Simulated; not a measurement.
Wires are cut from relaxed bulk YSe (Fm-3m, 24.01 Å³/atom, gap on the mesh 0.00 eV); atoms and period are relaxed, and energies count from that bulk.

Level of theory: DFT PBE, scalar-relativistic, plane waves, PAW.

Plane waves to 420 eV, a k mesh through Γ of 1×1×6 on the computed 12-atom cell and Gaussian smearing (0.05 eV); no spin polarisation.

Start ([001] wire, 12 host atoms a period):

```
CELL_PARAMETERS angstrom
14.80000 0.00000 0.00000
0.00000 15.10000 0.00000
0.00000 0.00000 5.76953
ATOMIC_POSITIONS crystal
Y 0.50000 0.50000 0.00000
Se 0.30508 0.50000 0.00000
Se 0.69492 0.50000 0.00000
Y 0.50000 0.30896 0.50000
Y 0.50000 0.69104 0.50000
Se 0.30508 0.30896 0.50000
Y 0.30508 0.50000 0.50000
Y 0.69492 0.50000 0.50000
Se 0.50000 0.50000 0.50000
Y 0.30508 0.30896 0.00000
Se 0.50000 0.30896 0.00000
Se 0.50000 0.69104 0.00000
```

Q: Give the relaxed structure and its energy.

A: The free energy falls by 145 meV/atom.

| Item | Value |
| --- | --- |
| excess energy (eV per host atom) | 0.598 |
| line energy (eV/Å) | 1.311 |
| period (Å) | 5.476 |
| gap on the mesh (eV) | 0 |
| highest filled level or Fermi level under vacuum (eV) | 3.13 |

Relaxed structure:
```xyz
12
Lattice="14.8000 0.0000 0.0000 0.0000 15.1000 0.0000 0.0000 0.0000 5.4759" Properties=species:S:1:pos:R:3 pbc="T T T"
Y     7.4466    7.5962    0.0000
Se    4.3801    7.6440    0.0000
Se   10.3889    7.5038    0.0000
Y     7.1398    4.8177    2.7379
Y     7.6177   10.2580    2.7379
Se    4.3004    4.4525    2.7379
Y     4.6669    7.2915    2.7379
Y    10.1082    7.7631    2.7379
Se    7.3951    7.5456    2.7379
Y     4.7375    4.8896    0.0000
Se    7.4917    4.5300    0.0000
Se    7.3575   10.5386    0.0000
```

Each run keeps its start's symmetry and one magnetic start, so lower states can exist.

The run took 2.4 min on 4 threads of Intel(R) Xeon(R) Platinum 8488C (Sapphire Rapids) (shared host), peak memory 2.3 GiB.